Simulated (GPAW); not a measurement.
Crystal: AlNi3.

```
Ni Al
1.0
     0.00000    2.80189    2.80189
     2.80189    0.00000    2.80189
     2.80189    2.80189    0.00000
Ni Al
3 1
Direct
  0.75000 0.75000 0.75000
  0.00000 0.00000 0.00000
  0.25000 0.25000 0.25000
  0.50000 0.50000 0.50000
```

The cell comes from a database or a generator and needn't be the stable form of this composition.

| Quantity | Value |
| --- | --- |
| Program | GPAW 26.7.0 |
| Task | relaxation of cell and atoms |
| Functional | PBEsol |
| Dispersion | D3 |
| Potentials or basis | PAW data sets generated in the run's folder for this functional |
| Cutoff | 600 eV |
| Basis | pw |
| k mesh | 6 × 6 × 6 |
| Occupations | fermi-dirac, width 0.05 eV |
| Spin | collinear spin, ferromagnetic start |
| Starting moments | [1.0, 1.0, 1.0, 0.0] μB |

At the start: pressure -4.4 GPa; volume 11.00 Å³/atom.

How do energy, volume and symmetry change on relaxing?

Over 3 steps the energy falls by 3.3 meV/atom and the volume is 10.76 Å³/atom (-2.2 %); space group Fm-3m (No. 225, to 0.05 Å); moment 0.00 μB per cell.

The path:
```tsv
step	energy change (eV)	largest force (eV/Å)	pressure (GPa)	volume (Å³)
1	0.0000	0.0000	-4.42	43.99
2	-0.0037	0.0000	-3.78	43.85
3	-0.0133	0.0000	0.13	43.02
```

Final structure:
```cif
data_structure
_symmetry_space_group_name_H-M 'P 1'
_symmetry_Int_Tables_number 1
_cell_length_a 3.9332
_cell_length_b 3.9332
_cell_length_c 3.9332
_cell_angle_alpha 60.000
_cell_angle_beta 60.000
_cell_angle_gamma 60.000
_cell_volume 43.02
loop_
_atom_site_label
_atom_site_type_symbol
_atom_site_fract_x
_atom_site_fract_y
_atom_site_fract_z
_atom_site_occupancy
Ni1 Ni 0.75000 0.75000 0.75000 1
Ni2 Ni 0.00000 0.00000 0.00000 1
Ni3 Ni 0.25000 0.25000 0.25000 1
Al1 Al 0.50000 0.50000 0.50000 1
```

Caveat: each step starts from the last one's moments, so a moment once lost doesn't come back; the stock nickel data set gives pressures a few GPa off other programs; the real-space grid changes only in steps as the cell moves; pairwise dispersion overbinds metals, which lowers pressure and volume.

Time and hardware: the PBEsol+D3 cell relaxation behind this (4 atoms in its input) took 3.4 min of wall time on one thread of Arm Neoverse V1. The host was shared with other jobs, which can slow a run.
